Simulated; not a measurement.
**TiS$_{2}$: frozen-core PAW against all-electron methods**

```yaml
crystal:
  lattice:
    - [3.41200, 0.03412, 0.03412]
    - [-1.67645, 2.93782, 0.01249]
    - [0.05695, 0.05695, 5.69500]
  atoms:
    - { symbol: Ti, position: [0.00000, 0.00000, 0.00000] }
    - { symbol: S, position: [0.33333, 0.66667, 0.25000] }
    - { symbol: S, position: [0.66667, 0.33333, 0.75000] }
```

Atoms are numbered in the order listed.

Conventional cell: a = 3.383 Å, b = 3.412 Å, c = 5.696 Å, α = 91.15°, β = 90.43°, γ = 119.13°. Ti (atom 1) has 6 S at 2.41 to 2.45 Å as nearest neighbours. S (atom 2) has 3 Ti at 2.41 to 2.45 Å as nearest neighbours.

The cell is COD entry 1537865, as deposited and not checked against the literature; nothing was relaxed. It is an old determination, and later ones may differ. The listed cell was then made from it by scaling, straining or moving an atom.

All numbers are computed: DFT, PBE, PAW with the program's default frozen-core files, scalar-relativistic; DFT, PBE, all-electron PAW with datasets made for the crystal, scalar-relativistic; DFT, PBE, all-electron LAPW, scalar-relativistic.

For PAW: a Γ-centred 14×14×7 k mesh, Fermi–Dirac smearing of 0.05 eV, cutoff 420 eV, no spin polarisation. The crystal-made all-electron datasets (AE datasets) take a cutoff of 300 eV at this cell. LAPW targets a basis error of 1 meV/atom. The runs share mesh, smearing and spin set-up. Plane-wave (PAW) pressures include the program's estimate of the Pulay term.

Stress and pressure are positive in compression.

The change that made this cell: equal xy, yz and zx engineering shear strains of +2 %.

| quantity | PAW | AE datasets | LAPW |
| --- | --- | --- | --- |
| pressure (GPa) | 0.47 | 0.48 | 0.48 |
| stress xx (GPa) | 0.52 | 0.52 | 0.52 |
| stress yy (GPa) | -0.19 | -0.19 | -0.19 |
| stress zz (GPa) | 1.08 | 1.10 | 1.10 |
| stress yz (GPa) | -1.53 | -1.54 | -1.54 |
| stress xz (GPa) | -1.20 | -1.20 | -1.20 |
| stress xy (GPa) | -0.77 | -0.77 | -0.77 |
| force on S2, y (eV/Å) | -0.169 | -0.169 | -0.169 |

PAW's pressure differs from the LAPW value by about 0.01 GPa or less.

Timing: 3 timed runs behind this (inputs of 3 atoms) took 32 s to 3.8 min of wall time each, on one thread of Arm Neoverse V1. Launch command: `dft run input.yaml --threads 1 --pin off --max-ram 6144MiB --backend cpu --events-out ev --progress --plain --runs-dir out`. The hosts were shared with other jobs. The program was a development build.
